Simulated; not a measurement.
# BaAl9Fe2: further runs on the relaxed cell

An exercise on one series of results from a longer session: the logs are not shown, and one member is left open.

Computed with an electronic-structure code (DFT PBE, scalar-relativistic, plane waves, PAW, unless a step's input says otherwise).

## Starting point

Symmetry: P6/mmm, No. 191, hexagonal system. The conventional cell has a = 8.002 Å, b = 8.002 Å, c = 3.945 Å, α = 90.00°, β = 90.00°, γ = 120.00°. Ba (site symmetry 6/mmm) has 18 Al at 3.59 to 4.00 Å and 2 Ba at 3.95 Å as nearest neighbours. Al (site symmetry mmm) has 2 Fe at 2.31 Å as nearest neighbours. Al (site symmetry mm2) is surrounded by 2 Fe at 2.55 Å and 6 Al at 2.80 to 2.85 Å. Fe (site symmetry -6m2) has 9 Al at 2.31 to 2.55 Å as nearest neighbours.

Coordinates:

```cif
data_structure
_symmetry_space_group_name_H-M 'P 1'
_symmetry_Int_Tables_number 1
_cell_length_a 8.0023
_cell_length_b 8.0023
_cell_length_c 3.9453
_cell_angle_alpha 90.000
_cell_angle_beta 90.000
_cell_angle_gamma 120.000
_cell_volume 218.79
loop_
_atom_site_label
_atom_site_type_symbol
_atom_site_fract_x
_atom_site_fract_y
_atom_site_fract_z
_atom_site_occupancy
Ba1 Ba 0.00000 0.00000 0.00000 1
Al1 Al 0.50000 0.00000 0.00000 1
Al2 Al 0.50000 0.50000 0.00000 1
Al3 Al 0.00000 0.50000 0.00000 1
Al4 Al 0.21656 0.43312 0.50000 1
Al5 Al 0.78344 0.21656 0.50000 1
Al6 Al 0.43312 0.21656 0.50000 1
Al7 Al 0.56688 0.78344 0.50000 1
Al8 Al 0.21656 0.78344 0.50000 1
Al9 Al 0.78344 0.56688 0.50000 1
Fe1 Fe 0.66667 0.33333 0.00000 1
Fe2 Fe 0.33333 0.66667 0.00000 1
```

It goes back to an entry of the Materials Project.

This cell was relaxed beforehand with the same method: volume 18.23 Å³/atom, gap on the mesh none (metal).

Set-up of the first run:

Contents of input.yaml:

```yaml
crystal:
  lattice:
    - [8.0022823096, 0.0, 0.0]
    - [-4.0011411548, 6.9301797684, 0.0]
    - [0.0, 0.0, 3.9452507915]
  atoms:
    - { symbol: Ba, position: [0.0, 0.0, 0.0] }
    - { symbol: Al, position: [0.5, 0.0, 0.0] }
    - { symbol: Al, position: [0.5, 0.5, 0.0] }
    - { symbol: Al, position: [0.0, 0.5, 0.0] }
    - { symbol: Al, position: [0.2165612668, 0.4331225336, 0.5] }
    - { symbol: Al, position: [0.7834387332, 0.2165612668, 0.5] }
    - { symbol: Al, position: [0.4331225336, 0.2165612668, 0.5] }
    - { symbol: Al, position: [0.5668774664, 0.7834387332, 0.5] }
    - { symbol: Al, position: [0.2165612668, 0.7834387332, 0.5] }
    - { symbol: Al, position: [0.7834387332, 0.5668774664, 0.5] }
    - { symbol: Fe, position: [0.6666666667, 0.3333333333, 0.0] }
    - { symbol: Fe, position: [0.3333333333, 0.6666666667, 0.0] }
basis:
  ecutwfc: 420
kpoints:
  mp_grid: { grid: [6, 6, 10] }
hamiltonian:
  xc: pbesol
scf:
  occupations: { method: gaussian, width: 0.1 }
output:
  forces: true
  stress: true
  eigenvalues: true
relax:
  adjacent_minimum: "off"
  f_tol: 0.005
  max_steps: 50
  cell: { stress_tol: 0.05 }
```

Launch:

```
$ dft run input.yaml --threads 4 --pin off --max-ram 10240MiB --backend cpu --events-out ev --progress --plain --runs-dir out
```

Among the steps run: The cell under PBEsol; Relaxing with PBE+D3(BJ); The cell under LDA; The cell under r2SCAN.

One table of the session follows, with a row left open; its other results are not shown here.

It belongs to the step «One structure, several functionals». 

```
functional  a (Å)  b (Å)  c (Å)  volume (Å³/atom)
       PBE  8.002  8.002  3.945             18.23
    PBEsol  7.937  7.937  3.903             17.74
PBE+D3(BJ)      ?      ?      ?                 ?
       LDA  7.864  7.864  3.869             17.27
    r2SCAN  7.938  7.938  3.951             17.97
```

**Question.** Estimate the row for PBE+D3(BJ).

**Answer.** a (Å): 7.917; b (Å): 7.917; c (Å): 3.889; volume (Å³/atom): 17.59. In the column «a (Å)» it lies between LDA (7.864) and PBEsol (7.937).

Spin polarisation is off in the runs that give these values; a magnetic solution could lie lower.

Wall-clock times with 12 atoms in the input, where recorded: LDA cell relaxation, 65 s; PBE+D3(BJ) cell relaxation, 65 s; PBE cell relaxation, 66 s; PBEsol cell relaxation, 67 s; r2SCAN cell relaxation, 2.8 min. They ran on 4 threads of Arm Neoverse N1. The times give a sense of scale, and aren't a controlled comparison. The hosts were shared with other jobs. The program was a development build.
